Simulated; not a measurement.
# AlAs (F-43m): further runs

One crystal, AlAs, is run at these levels: LDA, PBE, PBEsol; tasks: Born charges and dielectric tensor, phonons, elastic constants.

Program: an electronic-structure code. These are calculated values, not measurements. Logs are shortened: lines on timing, memory, paths and dates and some standing lists are left out, and cuts for length are marked.

**What was measured.**

From a printed reference work, textbook, for a bulk crystal of AlAs: high-frequency dielectric constant 8.16.

How close the calculation comes is told below.

## (1) Starting point

Symmetry: F-43m, No. 216, cubic system. Conventional cell: a = 5.661 Å, b = 5.661 Å, c = 5.661 Å, α = 90.00°, β = 90.00°, γ = 90.00°. As (site symmetry -43m) has 4 Al at 2.45 Å as nearest neighbours. Around Al (site symmetry -43m) lie 4 As at 2.45 Å.

## (2) Born charges and dielectric tensor, LDA

The input, input.yaml:

```yaml
crystal:
  lattice:
    - [0.0, 2.8304, 2.8304]
    - [2.8304, 0.0, 2.8304]
    - [2.8304, 2.8304, 0.0]
  atoms:
    - { symbol: As, position: [0.75, 0.75, 0.75] }
    - { symbol: Al, position: [0.0, 0.0, 0.0] }
hamiltonian:
  xc: lda
  pseudopotentials: { kind: paw }
kpoints:
  mp_grid: { grid: [8, 8, 8] }
scf:
  occupations: { method: fixed }
output:
  eigenvalues: true
dielectric:
  method: response
```

Potentials or basis: built-in PAW.

Launch:

```console
dft run input.yaml --threads 2 --pin off --max-ram 5632MiB --backend cpu --events-out ev --progress --plain --runs-dir out
```

The program printed:

```text
Warning: RAYON_NUM_THREADS=2 ignored (pool sized by the plan → 2); use --threads N
Engine: dft, x86_64-unknown-linux-gnu
Pseudopotentials: kind: paw
Pseudopotential: As, paw, valence charge 15, recommended cutoff 420 eV (normal), As.paw
Pseudopotential: Al, paw, valence charge 3, recommended cutoff 420 eV (normal), Al.paw
Functional definition: SPW92
  exchange = slater_x
  correlation = pw_c
Crystal: 2 atoms, lattice volume = 45.350 Å³
Basis set: ecut = 420 eV, 893 PW (Γ), exchange–correlation on 54×54×54 points (8 copies of the dense FFT grid, shifted against one another)
Bands: 13, of which v1, the nominal top of the filled ones, is band 9 counted from 1 (8 counted from 0)
Symmetry: 24 space group operations
k-points: 95 of 512 (irreducible under 4 space group operations, time reversal used)
Non-local potential: As, projectors of the file, l = 0: 2, l = 1: 2, l = 2: 3, l = 3: 1
Non-local potential: Al, projectors of the file, l = 0: 2, l = 1: 2, l = 2: 1
PAW form: soft (Blöchl's): semilocal exchange-correlation on the pseudo side does not see the compensation charge
PAW frozen core: As, regenerated for the run's functional, and the local potential with it (the file was generated under x = pbe(κ = 0.804, μ = 0.2195149727645171), c = pbe(β = 0.06672455060314922))
PAW frozen core: Al, regenerated for the run's functional, and the local potential with it (the file was generated under x = pbe(κ = 0.804, μ = 0.2195149727645171), c = pbe(β = 0.06672455060314922))
PAW one-centre angular grid: As, 590 points (default); XC on 64 Gauss nodes
PAW one-centre angular grid: Al, 110 points (default); XC on 64 Gauss nodes
Initial density: superposition of atomic densities (neutral atoms: chi_scale 0, normalization atom), corrected by the library's trained network
Initial wavefunctions: pseudopotential atomic-orbital guess
Functional: x = slater, c = lda
SCF iter   1: F=—  HF=-5287.488237 eV  |F-HF|=—  |Δ(HF+E_count)|=         —  Δρ=3.99e-3  dr2=3.98e-3  ethr=1.77e-3  ⟨swp⟩=4.9  Hψ=6396  notcnv=0  defer=173
preconditioner: auto → none  [insulator: Δε(μ)=1.341 eV  Ē_g=9.857 eV  n_scr=14 (ndim 8)  ℏωp=15.6 eV  f_vac=0.006  ε∞_Penn≈3.5]
SCF iter   2: F=—  HF=-5287.487133 eV  |F-HF|=—  |Δ(HF+E_count)|=   1.10e-3  Δρ=2.01e-3  dr2=8.76e-4  ethr=2.21e-5  ⟨swp⟩=2.0  Hψ=2255  notcnv=0  defer=180
SCF iter   3: F=—  HF=-5287.487027 eV  |F-HF|=—  |Δ(HF+E_count)|=   1.07e-4  Δρ=2.10e-4  dr2=3.16e-5  ethr=4.87e-6  ⟨swp⟩=1.5  Hψ=1283  notcnv=0  defer=162
SCF iter   4: F=—  HF=-5287.487019 eV  |F-HF|=—  |Δ(HF+E_count)|=   8.09e-6  Δρ=3.02e-5  dr2=3.09e-7  ethr=1.76e-7  ⟨swp⟩=2.0  Hψ=1526  notcnv=0  defer=1
SCF iter   5: F=—  HF=-5287.487018 eV  |F-HF|=—  |Δ(HF+E_count)|=   3.83e-7  Δρ=1.01e-5  dr2=5.30e-8  ethr=1.72e-9  ⟨swp⟩=2.0  Hψ=2090  notcnv=0
SCF iter   6: F=—  HF=-5287.487018 eV  |F-HF|=—  |Δ(HF+E_count)|=   1.09e-7  Δρ=3.03e-6  dr2=5.06e-9  ethr=2.94e-10  ⟨swp⟩=2.0  Hψ=2090  notcnv=0
SCF iter   7: F=—  HF=-5287.487018 eV  |F-HF|=—  |Δ(HF+E_count)|=   6.85e-9  Δρ=5.00e-7  dr2=1.62e-10  ethr=2.81e-11  ⟨swp⟩=2.0  Hψ=2090  notcnv=0
SCF iter   8: F=-5287.487018 eV  HF=-5287.487018 eV  |F-HF|=1.82e-12  |Δ(HF+E_count)|=  2.08e-10  Δρ=1.01e-7  dr2=2.54e-12  ethr=1.00e-12  ⟨swp⟩=4.5  Hψ=5191  notcnv=0
SCF 1 converged in 8 iterations: F = -5287.487018 eV  dr2 = 2.54e-12
DFPT response loops at Γ: preconditioner auto → none (the input reference at scf.mixing.eps_inf says where Resta's filter doesn't serve); β = 0.50; Broyden in place of MSR1
── the response to a field inside a basis, on 10×10×10 k-points: an SCF that follows is theirs, and a resumed run solves both again ──
Bands: 10, of which v1, the nominal top of the filled ones, is band 9 counted from 1 (8 counted from 0)
k-points: 110
Initial density: handed on by an earlier stage of this run
Initial wavefunctions: pseudopotential atomic-orbital guess (no wavefunctions were taken with the density)
Eigensolver: Dense (110 Hₖ)
SCF iter   1: F=—  HF=-5287.487193 eV  |F-HF|=—  |Δ(HF+E_count)|=         —  Δρ=1.02e-4  dr2=4.32e-6  ethr=1.00e-1
preconditioner: auto → none  [insulator: Δε(μ)=1.478 eV  Ē_g=7.642 eV  n_scr=14 (ndim 8)  ℏωp=15.6 eV  f_vac=0.002  ε∞_Penn≈5.2]
SCF iter   2: F=—  HF=-5287.487191 eV  |F-HF|=—  |Δ(HF+E_count)|=   2.07e-6  Δρ=5.10e-5  dr2=7.39e-7  ethr=2.40e-8
SCF iter   3: F=—  HF=-5287.487190 eV  |F-HF|=—  |Δ(HF+E_count)|=   9.15e-8  Δρ=1.96e-5  dr2=1.11e-7  ethr=4.10e-9
SCF iter   4: F=-5287.487190 eV  HF=-5287.487190 eV  |F-HF|=1.34e-10  |Δ(HF+E_count)|=   1.36e-8  Δρ=9.11e-7  dr2=1.73e-10  ethr=6.16e-10
SCF 1 converged in 4 iterations: F = -5287.487190 eV  dr2 = 1.73e-10
DFPT response loops at Γ: mixed as the last ones told, above
SCF converged after 8 iterations
Free energy (F): -5287.487018 eV
Harris-Foulkes:  -5287.487018 eV  (|F-HF|=1.82e-12)
Internal energy: -5287.487018 eV  (E = F + TS)
E sigma→0 (E₀):  -5287.487018 eV
Fermi energy:    6.121055 eV
--- Per-component energies (eV) ---
  E_band       = -272.472243
  E_kinetic    = 127.312671
  E_local      = -2122.492552  (includes V_loc(G=0)·N_el)
  E_nonlocal   = -654.137219
  E_hartree    = 1131.879989
  E_xc         = -118.391805
  E_vxc        = -109.049689  (∫ρ·V_xc dr)
  E_paw        = -2197.452994  (= ΣΔE_a)
  E_vpaw       = 222.134581  (= ΣTr[D̂ρ^β])
  E_aug_tail   = 0.000005  (compensation charges beyond the density's cutoff)
  E_ewald      = -1456.336059
  E_core_change = 2.130947  (= ΣΔE_core)
  E_smearing   = -0.000000  (= −TS)
  E_closure    = 0.000000  (closes the sum)
  Σ components = -5287.487018   (vs F -5287.487018, Δ=0.00e0)
--- Band table (eV; the first three rows and the last of 95) ---
  k-point 0: bands = ["-28.4003", "-28.4003", "-28.4003", "-28.3893", "-28.3893", "-5.7886", "6.1211", "6.1211", "6.1211", "7.9698", "10.3880", "10.3880", "10.3880"]
  k-point 1: bands = ["-28.4002", "-28.4001", "-28.4001", "-28.3893", "-28.3893", "-5.6368", "4.6626", "5.9610", "5.9610", "8.7675", "10.6676", "10.6676", "10.7498"]
  k-point 2: bands = ["-28.4001", "-28.3998", "-28.3998", "-28.3893", "-28.3893", "-5.2160", "2.7078", "5.6453", "5.6453", "8.6149", "11.0057", "11.0057", "12.4442"]
  k-point 94: bands = ["-28.4000", "-28.3995", "-28.3984", "-28.3895", "-28.3888", "-3.8134", "1.0324", "2.9322", "3.2926", "10.3746", "11.6912", "11.7440", "12.1071"]
--- Dielectric response (ions clamped): 3 representative field directions + reference, inside a basis on a mesh of 1000 k-points (Σ response iterations 15) ---
  ε∞ (high-frequency dielectric tensor):
        9.545719    -0.000000     0.000000
       -0.000000     9.545719     0.000000
        0.000000     0.000000     9.545719
  Born effective charges Z* (e; rows j = field, columns β = displacement):
    site 0:
        -2.16065    0.00000    0.00000
         0.00000   -2.16065   -0.00000
         0.00000   -0.00000   -2.16065
    site 1:
         2.16065   -0.00000   -0.00000
        -0.00000    2.16065    0.00000
        -0.00000    0.00000    2.16065
  Z* charge neutrality: 1.454e-5 e pre-enforcement
  solved inside a basis spanned on kpoints, on 10×10×10 k-points transformed towards the longest dipole: ε∞ is read to err by 2.7e-2, Z* by 1.6e-2 e (field_mesh: kpoints solves on kpoints); Z* is corrected for what the basis lacks
```

Run time: 71 s. Hardware: 2 threads of Intel Xeon at 2.50GHz (Skylake/Cascade Lake), shared host; peak memory 0.54 GiB.

What came out:

```yaml
Free_energy: -5287.4870 eV
Band_gap_on_the_k_mesh: 1.35 eV, indirect (least direct gap 1.85 eV)
Electronic_dielectric_tensor_diagonal: 9.55
Born_charges_mean_of_the_diagonal: As -2.16; Al +2.16 e
```

Levels at points of the mesh, in eV from the valence-band top:
```
             k point  band 6  band 7  band 8  band 9  band 10  band 11  band 12  band 13
  (0.00, 0.00, 0.00)  -11.91    0.00    0.00    0.00     1.85     4.27     4.27     4.27
 (0.00, 0.00, -0.50)  -10.51   -5.58   -0.82   -0.82     2.02     4.65     4.65     7.60
(0.00, -0.50, -0.50)   -9.97   -5.44   -2.17   -2.17     1.35     2.21    10.19    10.19
 (-0.50, 0.00, 0.00)  -10.51   -5.58   -0.82   -0.82     2.02     4.65     4.65     7.60
(-0.50, 0.00, -0.50)   -9.97   -5.44   -2.17   -2.17     1.35     2.21    10.19    10.19
```

Electronic dielectric tensor:
```
9.55 0.00 0.00
0.00 9.55 0.00
0.00 0.00 9.55
```

Born effective charge tensors (e):
atom 1, As
```
-2.16  0.00  0.00
 0.00 -2.16  0.00
 0.00  0.00 -2.16
```
atom 2, Al
```
2.16 0.00 0.00
0.00 2.16 0.00
0.00 0.00 2.16
```

Caveat: the PAW data sets come from PBE, with cores solved anew for the run's functional, which leaves a small shift of forces and pressure.

## (3) Phonons, PBE

The input, input.yaml:

```yaml
crystal:
  lattice:
    - [0.0, 2.8304, 2.8304]
    - [2.8304, 0.0, 2.8304]
    - [2.8304, 2.8304, 0.0]
  atoms:
    - { symbol: As, position: [0.75, 0.75, 0.75] }
    - { symbol: Al, position: [0.0, 0.0, 0.0] }
hamiltonian:
  xc: pbe
  pseudopotentials: { kind: paw }
kpoints:
  mp_grid: { grid: [6, 6, 6] }
scf:
  occupations: { method: fixed }
phonons:
  method: dfpt
  dielectric: true
  rigid_motions: translations
  qmesh: [2, 2, 2]
  temperatures: { t_max: 1000, t_step: 100 }
  qpath:
    path:
      - [[0.0, 0.0, 0.0], [0.5, 0.0, 0.5], [0.5, 0.25, 0.75], [0.375, 0.375, 0.75], [0.0, 0.0, 0.0], [0.5, 0.5, 0.5], [0.625, 0.25, 0.625], [0.5, 0.25, 0.75], [0.5, 0.5, 0.5], [0.375, 0.375, 0.75]]
      - [[0.625, 0.25, 0.625], [0.5, 0.0, 0.5]]
    npoints: 8
```

Potentials or basis: built-in PAW.

Launch:

```console
dft run input.yaml --threads 2 --pin off --max-ram 5632MiB --backend cpu --events-out ev --progress --plain --runs-dir out
```

The program printed:

```text
Warning: phonons: the dynamical matrix that this run interpolates holds no multipole term above the dipole-dipole one, and a site of this crystal is no centre of inversion, so its interpolated transverse optical and acoustic branches and sound speeds can stay off near Gamma, and the density of states and the thermodynamics with them. What a run solves at a wave vector of phonons.qpoints, Gamma apart, where the deck admits one, is free of this, and under fd what a larger phonons.supercell samples
Warning: RAYON_NUM_THREADS=2 ignored (pool sized by the plan → 2); use --threads N
[... 4 set-up lines as earlier in the session ...]
Functional definition: PBE
  parameter kappa = 0.804
  parameter beta = 0.06672455060314922
  exchange = pbe_x(kappa = kappa, mu = beta*pi^2/3)
  correlation = pbe_c(beta = beta)
Crystal: 2 atoms, lattice volume = 45.350 Å³
[... 106 lines left out ...]
      ω (cm⁻¹)  modes    IR ((D/Å)²/amu)
        360.04      2            10.6288
        395.66      1             5.3144
  optical modes at Γ + LO–TO along q̂ = [0.0000, 0.0000, 1.0000]:
      ω (cm⁻¹)  modes    IR ((D/Å)²/amu)
        360.04      2            10.6288
        395.66      1             5.3144
--- Phonons (arbitrary-q DFPT): 3 irreducible q on the 2×2×2 mesh ---
  q = [0.0000, 0.0000, 0.0000] (star 1, of the zone-centre solve; hermiticity 5.27e-7, symmetrization 3.21e-13): -0.00 0.00 0.00 360.04 360.04 360.04
  q = [0.0000, 0.0000, -0.5000] (star 4, 2 solved perturbations on 68 of 216 k-point pairs; hermiticity 3.59e-7, symmetrization 1.39e-12): 69.19 69.19 210.70 349.71 349.71 368.78
  q = [0.0000, -0.5000, -0.5000] (star 3, 4 solved perturbations in 152 linear systems a pass and spin channel, the states on 46 of 216 k-point pairs; hermiticity 5.66e-7, symmetrization 2.73e-13): 92.66 92.66 214.61 333.74 333.74 389.63
  sum rule: each row above includes the acoustic sum rule's correction from the zone centre's row sums; it moved no ω² by more than (0.55 cm⁻¹)²
  mesh force constants: q→R imaginary residual 4.83e-17; ASR residual 3.015e-5 → 0.000e0 eV/Å²; symmetrization residual 5.329e-15 eV/Å²
  interpolated dispersion: 83 rows × 6 modes
  density of states and harmonic sums: on the 20×20×20 q-mesh, interpolated from the force constants of a 2×2×2 supercell (with the dipole–dipole term)
  largest difference from the sums on the solved wave vectors: F 5.99e-2 eV, S 9.23e-5 and C_V 3.22e-5 eV/K
  zero-point energy: 0.088672 eV/cell   skipped modes (ω ≤ 0): 3   left out of the sums: 6.25e-5 of the cell's modes: C_V's classical limit lies that fraction below 3 k_B per atom; for a crystal, a wire or a layer, F and S can be off by more, and a phonons.interpolated_qmesh denser along its periods is the remedy for the sampling
```

phbands.tsv:

```text
# q_distance	omega_0_inv_cm	omega_1_inv_cm	omega_2_inv_cm	omega_3_inv_cm	omega_4_inv_cm	omega_5_inv_cm	omega_0_thz	omega_1_thz	omega_2_thz	omega_3_thz	omega_4_thz	omega_5_thz
[... 82 lines left out ...]
6.879700	90.374993	117.789406	210.072595	334.990072	335.894422	383.207808	2.709374	3.531238	6.297818	10.042750	10.069861	11.488281
6.928753	91.202091	110.265822	211.608400	334.564410	335.138876	385.343252	2.734170	3.305686	6.343860	10.029989	10.047211	11.552300
6.977806	91.842684	103.337675	212.877754	334.218812	334.536805	387.138185	2.753374	3.097986	6.381915	10.019628	10.029161	11.606111
7.026860	92.298698	97.687043	213.825588	333.959989	334.098885	388.494672	2.767045	2.928584	6.410330	10.011869	10.016033	11.646777
7.075913	92.571654	93.965070	214.411036	333.798667	333.832944	389.338999	2.775228	2.817002	6.427881	10.007032	10.008060	11.672090
7.124966	92.662528	92.662528	214.609006	333.743762	333.743762	389.625576	2.777953	2.777953	6.433816	10.005386	10.005386	11.680681
```

Wall time 93 s (2 threads of Intel Xeon at 2.50GHz (Skylake/Cascade Lake), shared host); peak memory 0.52 GiB.

Results:

```
Free energy                                        : -5394.5912 eV
Band gap on the k mesh                             : 1.44 eV, indirect (least direct gap 2.05 eV)
Electronic dielectric tensor (diagonal)            : 9.29
Born charges (mean of the diagonal)                : As -2.14; Al +2.14 e
Highest phonon frequency, LO-TO splitting left out : 390 cm⁻¹
Static dielectric tensor (diagonal)                : 11.21
```

Levels at points of the mesh, in eV from the valence-band top:
```tsv
k point	band 7	band 8	band 9	band 10	band 11	band 12
(0.00, 0.00, 0.00)	0.00	0.00	0.00	2.05	4.30	4.30
(0.00, 0.00, -0.50)	-5.56	-0.82	-0.82	2.15	4.69	4.69
(0.00, -0.50, -0.50)	-5.42	-2.17	-2.17	1.44	2.30	10.33
(-0.50, 0.00, 0.00)	-5.56	-0.82	-0.82	2.15	4.69	4.69
(-0.50, 0.00, -0.50)	-5.42	-2.17	-2.17	1.44	2.30	10.33
```

Phonon frequencies in cm⁻¹ (negative: imaginary):
| q point | frequencies |
| --- | --- |
| (0.000, 0.000, 0.000) | 0 0 0 360 360 360 |
| (0.000, 0.000, -0.500) | 69 69 211 350 350 369 |
| (0.000, -0.500, -0.500) | 93 93 215 334 334 390 |

Electronic dielectric tensor:
```
9.29 0.00 0.00
0.00 9.29 0.00
0.00 0.00 9.29
```

Born effective charge tensors (e):
atom 1, As
```
-2.14  0.00  0.00
 0.00 -2.14  0.00
 0.00  0.00 -2.14
```
atom 2, Al
```
2.14 0.00 0.00
0.00 2.14 0.00
0.00 0.00 2.14
```

Static dielectric tensor, electrons and zone-centre modes:
```
11.21  0.00  0.00
 0.00 11.21  0.00
 0.00  0.00 11.21
```

Caveat: the q mesh is small, so phonon branches between its points and thermal values are rough.

[end of part 1 of 2]
